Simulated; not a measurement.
Input and command of a calculation (plane waves; scalar-relativistic PAW potentials unless the input names others):

```yaml
crystal:
  lattice:
    - [2.9368174862, 0.0, 0.0]
    - [-1.4684087431, 2.5433585493, 0.0]
    - [0.0, 0.0, 9.5635118913]
  atoms:
    - { symbol: Ag, position: [0.3333333333, 0.6666666667, 0.25], spin: 2.0 }
    - { symbol: Ag, position: [0.6666666667, 0.3333333333, 0.75] }
    - { symbol: Ag, position: [0.0, 0.0, 0.0] }
    - { symbol: Ag, position: [0.0, 0.0, 0.5] }
basis:
  ecutwfc: 420
kpoints:
  mp_grid: { grid: [18, 18, 6] }
hamiltonian:
  xc: pbe
scf:
  occupations: { method: gaussian, width: 0.15 }
  max_iter: 80
output:
  forces: true
  eigenvalues: true
  stress: true
```

```bash
dft run input.yaml --threads 2 --pin off --max-ram 5120MiB --backend cpu --events-out ev --progress --plain --runs-dir out
```

Question: What is wrong with this input?

Answer: The program refuses it, because of a moment without spin polarisation (crystal.atoms[0].spin: not typed → 2.0). Without that key it is accepted.

Abridged log:
```
Error: inconsistent input (magnetization.spin_polarized): false but per-atom `spin:`, `per_species`, `initial_magnetization`, `magnetic_field`, or `spin_locking` is set
```